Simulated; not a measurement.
Crystal: Pa.

```
Pa
1.0
    -1.96250    1.96250    1.61900
     1.96250   -1.96250    1.61900
     1.96250    1.96250   -1.61900
Pa
1
Direct
  0.00000 0.00000 0.00000
```

The cell isn't the ideal one: strain_z = 0.

Base run:

| Quantity | Value |
| --- | --- |
| Program | unnamed code |
| Functional | PBEsol |
| Potentials or basis | all-electron LAPW, scalar-relativistic |
| Cutoff | 207 eV (chosen from the basis error) |
| Basis error allowed | 0.001 eV/atom |
| k mesh | 11 × 11 × 11 |
| Occupations | fermi-dirac, width 0.05 eV |
| Spin | no spin polarisation |

Its results: pressure -6.0 GPa.

The run is repeated on the same cell with these changes: functional from PBEsol to r2SCAN. What comes out?

Pressure -2.0 GPa.

Caveats: an open f shell can end in a state above the lowest.

Wall-clock times: PBEsol single point, 11 s; r2SCAN band structure, 23 s. They ran on 2 threads of AMD EPYC 7R43 (Zen 3). The times give a sense of scale, and aren't a controlled comparison. The hosts were shared with other jobs. The program was a development build.
